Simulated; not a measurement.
A plane-wave DFT run (scalar-relativistic PAW potentials unless the input names others): input and command.

```yaml
crystal:
  lattice:
    - [3.1453936307, 0.0, 0.0]
    - [0.0, 3.1453936307, 0.0]
    - [0.0, 0.0, 24.8634840767]
  atoms:
    - { symbol: Ti, position: [0.5, 0.5, 0.3418668105] }
    - { symbol: Zn, position: [0.0, 0.0, 0.4051200863] }
    - { symbol: Ti, position: [0.5, 0.5, 0.4683733621] }
    - { symbol: Zn, position: [0.0, 0.0, 0.5322627118] }
    - { symbol: Ti, position: [0.5, 0.5, 0.5984440162] }
    - { symbol: Zn, position: [0.0, 0.0, 0.6612264554] }
basis:
  ecutwfc: 420
kpoints:
  mp_grid: { grid: [9, 9, 1] }
hamiltonian:
  xc: pbe
scf:
  occupations: { method: fermi_dirac, width: 0.3 }
  n_extra_bands: 0
  max_iter: 75
output:
  forces: true
  eigenvalues: true
efield:
  axis: 3
  dipole_correction: true
  ramp_width: 0.04
```

```bash
dft run input.yaml --threads 1 --pin off --max-ram 3072MiB --backend cpu --events-out ev --progress --plain --runs-dir out
```

Problem. What will the program do with this input?

Solution. The program refuses it, because of too few bands (scf.n_extra_bands: not typed → 0). Also changed, but not at fault: scf.occupations: {"method": "gaussian", "width": 0.1} → {"method": "fermi_dirac", "width": 0.3}. With the sound run's settings it is accepted.

Abridged log:
```
Error: inconsistent input (scf.n_extra_bands, scf.occupations.method): n_bands = 36 leaves no empty band above the 36 bands per channel that the deck's 72 electrons occupy, and the occupations search for the Fermi level (a smearing at a finite width, or tetrahedra): a level found among occupied bands alone can fill a metal as an insulator; raise scf.n_extra_bands until at least 37 bands are solved (omitted, it auto-derives to 50) (see scf.n_extra_bands in the input reference)
```